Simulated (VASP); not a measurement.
Crystal: SrMoO3.

```xyz
5
Lattice="4.0806 0.0000 0.0000 0.0000 4.0806 0.0000 0.0000 0.0000 4.0806" Properties=species:S:1:pos:R:3 pbc="T T T"
Mo    0.0000    0.0000    0.0000
Sr    2.0403    2.0403    2.0403
O     0.0000    0.0000    2.0403
O     0.0000    2.0403    0.0000
O     2.0403    0.0000    0.0000
```

The cell is a database's computed one.

| Quantity | Value |
| --- | --- |
| Program | VASP 6.6.1 |
| Task | single point |
| Functional | PBE |
| Potentials or basis | VASP PAW PBE potentials, release 64 (Mo_sv, Sr_sv, O) |
| Cutoff | 520 eV |
| k mesh | 7 × 7 × 7 |
| Occupations | fermi-dirac, width 0.05 eV |
| Spin | no spin polarisation |

On this cell: pressure -9.4 GPa; largest force zero by symmetry; band gap on the k mesh none (metal or under the smearing width).

The same run follows on a disturbed copy (atoms moved at random, drawn with an rms of 0.05 Å):

```
Mo Sr O
1.0
     4.08058    0.00000    0.00000
     0.00000    4.08058    0.00000
     0.00000    0.00000    4.08058
Mo Sr O
1 1 3
Direct
  0.00603 0.99460 0.01013
  0.49620 0.49910 0.50389
  0.00277 0.00254 0.49972
  0.00532 0.49981 0.99176
  0.50327 0.99890 0.99640
```

Problem. What does the disturbed cell give?

Solution. The energy (extrapolated to zero smearing) moves by +6.7 meV/atom; pressure -9.1 GPa; largest force 1.037 eV/Å; band gap on the k mesh none (metal or under the smearing width).

Forces on the atoms (eV/Å):
```
Mo  -0.236  0.407 -0.925
Sr   0.059 -0.044  0.091
O    0.068 -0.148  0.216
O    0.016 -0.142  0.355
O    0.092 -0.073  0.263
```

Stress tensor (GPa, compression positive):
```
-9.14  0.00 -0.03
 0.00 -9.02  0.06
-0.03  0.06 -9.15
```

Of two timed runs behind this (PBE single point; inputs of 5 atoms), the shorter took 25 s of wall time and the longer 2.9 min, on one MPI rank of Intel Xeon Platinum 8488C (Sapphire Rapids). Launch command: `mpirun -np 1 vasp_std > vasp.out`. The hosts were shared with other jobs, which can slow a run.
